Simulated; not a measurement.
**LaRu3Si2**

Computed with an electronic-structure code (plane waves, PAW, 500 eV cutoff): r²SCAN, scalar-relativistic, no spin polarisation, Γ-centred 6×6×4 mesh, 0.05 eV Gaussian smearing; PAW files: the program's generated set soft_2.

```
La Si Ru
1.0
     5.94519    0.00000    0.00000
    -2.97260    5.14869    0.00000
     0.00000    0.00000    6.53946
La Si Ru
2 4 6
Direct
  0.00000 0.00000 0.00000
  0.00000 0.00000 0.50000
  0.33333 0.66667 0.00000
  0.66667 0.33333 0.50000
  0.66667 0.33333 0.00000
  0.33333 0.66667 0.50000
  0.50000 0.00000 0.25000
  0.50000 0.50000 0.75000
  0.00000 0.50000 0.25000
  0.50000 0.00000 0.75000
  0.50000 0.50000 0.25000
  0.00000 0.50000 0.75000
```

The chain of runs began from a cell as deposited in COD, expanded in volume. The relaxation changed the space group from P63/m to P6/mmm (read at 0.02 Å), so the results may not describe the measured structure.

The run above is the reference. The same cell was run again with other input settings; several of them aren't fit for production, so the rows show the settings' effect and aren't properties of the material.

| keys changed | outcome | ΔE (meV/atom) | P (GPa) | gap on the mesh (eV) | cell moment (μB) | largest force component (eV/Å) | SCF iterations | rough core-seconds | new warnings |
| --- | --- | --- | --- | --- | --- | --- | --- | --- | --- |
| none (reference) | converged | 0.0 | 0.0 | metal | – | 0.000 | – | – | – |
| hamiltonian.hubbard: {"sites": [{"species": "La", "l": "f", "u_eff": 5.0}], "double_counting": "amf"}; scf.initial_density.chi_scale: 0.0; total_charge: 1 | converged | – | 4.1 | metal | – | 0.000 | 9 | 50 | filled band counts differ across k points |
| hamiltonian.xc: "r2scan" → "revpbe"; hamiltonian.hubbard: {"sites": [{"species": "Ru", "l": "d", "u_eff": 1.0}], "double_counting": "amf"} | converged | – | 5.1 | metal | – | 0.000 | 13 | 60 | filled band counts differ across k points |
| basis.xc_grid: 1; scf.occupations.width: 0.05 → null; scf.occupations.method: "gaussian" → "tetrahedron" | converged | -1.2 | 0.0 | metal | – | 0.000 | 9 | 30 | band table not solved further; tetrahedron derivatives may miss energy slope |
| scf.initial_density.chi_scale: 0.0 | converged | 0.0 | 0.0 | metal | – | 0.000 | 9 | 30 | – |
| scf.mixing.preconditioner: "resta" | converged | 0.0 | 0.0 | metal | – | 0.000 | 9 | 40 | – |

These changes also left energy (to 0.1 meV/atom), pressure, gap, moment and forces as in the reference: basis.xc_grid: 1.

ΔE is the energy with the smearing extrapolated to zero. It is left out where the change alters the Hamiltonian or the spin treatment. The varied runs start from atomic densities (corrected by the program's trained start where that serves), with the default search for lower states unless a row changes it.

(1) What happens with these changes: hamiltonian.pseudopotentials: {"kind": "nc", "accuracy": "standard"}; scf.mixing.algorithm: "msr1"; scf.mixing.beta: 0.3?

(2) What happens with these changes: scf.occupations.method: "gaussian" → "cold"; scf.occupations.width: 0.05 → 0.1; accuracy: "medium"?

Answers:

(1) outcome converged, P (GPa) 1.1, gap on the mesh (eV) metal, largest force component (eV/Å) 0.000, SCF iterations 11, rough core-seconds 28, new warnings cutoff below recommended; pbe made norm conserving files.

(2) outcome converged, ΔE (meV/atom) -0.3, P (GPa) 0.0, gap on the mesh (eV) metal, largest force component (eV/Å) 0.000, SCF iterations 9, rough core-seconds 30.

Changing scf.initial_density.chi_scale only steers the path to self-consistency, so the energy stays within 0.5 meV/atom.

Changing scf.mixing.preconditioner only steers the path to self-consistency, so the energy stays within 0.5 meV/atom.

Other pseudopotential files need their own cutoff; where it is too low, pressure and moments show the cutoff and not the files.

1 further run (cut off, refused for memory, with changed atoms or starts, or in doubt) is left out.

Of the reference: No spin–orbit coupling, a notable omission for heavy elements.

Hardware for the timed runs behind this: 4 threads of Intel Xeon 6975P-C (Granite Rapids). The hosts were shared with other jobs. The program was a development build.
